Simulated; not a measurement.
**TaC**

Method: PBE with spin–orbit coupling; two-component spinors; PAW, 420 eV, Γ-centred 14×14×14 mesh, 0.05 eV Gaussian smearing; PAW files: the program's generated set soft_2.

```
Ta C
1.0
     0.00000    2.23695    2.23695
     2.23695    0.00000    2.23695
     2.23695    2.23695    0.00000
Ta C
1 1
Direct
  0.00000 0.00000 0.00000
  0.50000 0.50000 0.50000
```

The chain of runs began from a cell as deposited in COD, expanded in volume.

Cell and atoms are those of this level's equilibrium.

The cell has space group Fm-3m (read at 0.01 Å). In it the stress is 0.00, 0.00, 0.00, 0.00, 0.00, 0.00 GPa and the largest force component 0.000 eV/Å. Each change below starts from this cell, without further relaxation. Stress is in GPa, positive in compression, in the order xx, yy, zz, yz, xz, xy; energies are counted from the cell above and are free energies with the smearing's entropy, which match forces and stress in a metal.

Problem. What happens when atom 1 (Ta) is moved by 0.08 Å along z?

Solution. The energy changes by 37.3 meV per cell, and the force on it along the shift is -0.941 eV/Å (−F/u = 11.77 eV/Å²). Stress: -0.09, -0.09, 2.97, 0.00, 0.00, 0.00.
| atom | Fx (eV/Å) | Fy | Fz |
| --- | --- | --- | --- |
| Ta1 | 0.000 | 0.000 | -0.941 |
| C2 | 0.000 | 0.000 | 0.941 |
In a harmonic crystal the energy would rise by −½F·u = ½ × 11.77 × 0.08² eV = 37.7 meV, which matches.

Problem. A single strain component, atoms carried along, gave the stress 1.45, 7.29, 1.45, 0.00, 0.00, 0.00. Which component, and about how large?

Solution. An engineering strain of -1 % in yy; the energy changes by 4.9 meV per cell.

TaC resists compression along a cube axis far more than it passes the load sideways: the strained cell answers with 7.29 GPa along y but only 1.45 GPa across it. The cube axes are the Ta–C bond directions, and the stiffness comes mainly from directional covalent overlap of Ta 5d with C 2p states, alongside metallic and partly ionic bonding.

The displacement moves one whole sublattice against the other, so its restoring force belongs to the zone-centre optical mode. The shift shortens one Ta–C contact along z and lengthens the opposite one. Because repulsion rises faster on the short side than attraction changes on the long side, the linear terms cancel and a net push to expand along z remains, seen in the 2.97 GPa. The slight excess of the harmonic estimate over the computed energy likewise suggests a weakly hardening potential. Neither distortion probes the shear constant or phonons at finite wavevector, where metallic carbides of this group have their known acoustic anomalies, so full mechanical and dynamical stability remains open.

Run times: 3 timed runs behind this (inputs of 2 atoms) took 7.4 to 18 s of wall time each, on 4 threads of Arm Neoverse V2. Launch command: `dft run input.yaml --threads 4 --pin off --max-ram 7168MiB --backend cpu --events-out ev --progress --plain --runs-dir out`. The hosts were shared, so the times are rough. The program was a development build.
